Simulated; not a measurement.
**ZrHg₃: levels with and without spin–orbit coupling**

```
Zr Hg
1.0
     4.36520    0.00000    0.00000
     0.00000    4.36520    0.00000
     0.00000    0.00000    4.36520
Zr Hg
1 3
Direct
  0.00000 0.00000 0.00000
  0.00000 0.50000 0.50000
  0.50000 0.00000 0.50000
  0.50000 0.50000 0.00000
```

Atoms are numbered in the order listed.

The cell comes from COD entry 1522700, which wasn't checked; take it as a given geometry.

All numbers are computed: DFT, PBE, all-electron LAPW, scalar-relativistic; DFT, PBE, all-electron LAPW, Dirac equation with spin-orbit coupling.

Settings: a Γ-centred 8×8×8 k mesh, Fermi–Dirac smearing of 0.05 eV, basis error target 0.5 meV/atom, no spin polarisation.

Levels between -4 and 3 eV, each run counted from its own valence-band top where it has a gap, else its Fermi level. Scalar levels are listed once for both spins; with the coupling every spinor state is counted. Levels near the edges of the range can cross them.

Task: At Γ (0.000, 0.000, 0.000) the scalar-relativistic levels are -0.90 (×2), 0.07 (×3), 2.17 (×3). What are they with spin–orbit coupling?

Result: -0.82 (×4), -0.23 (×4), 0.34 (×2), 2.18 (×4), 2.20 (×2).

Task: At R (0.500, 0.500, 0.500) the scalar-relativistic levels are -2.67 (×3), -2.18, -1.25 (×3), 2.25 (×2). What are they with spin–orbit coupling?

Result: -2.89 (×2), -2.38 (×4), -2.23 (×2), -1.47 (×4), -0.96 (×2), 2.24 (×4).

Task: At X (0.000, 0.500, 0.000) the scalar-relativistic levels are -0.51 (×2), -0.16, 0.63, 1.45, 2.03. What are they with spin–orbit coupling?

Result: -0.73 (×2), -0.37 (×2), -0.11 (×2), 0.69 (×2), 1.44 (×2), 2.04 (×2).

Timing: of two timed runs behind this (inputs of 4 atoms), the shorter took 3.3 min of wall time and the longer 15 min, on one thread of Arm Neoverse V2 or Intel Xeon at 2.7 GHz. Launch command of the longer: `dft run input.yaml --threads 1 --pin off --max-ram 4096MiB --backend cpu --events-out ev --progress --plain --runs-dir out`. The hosts were shared, and the program was a development build.
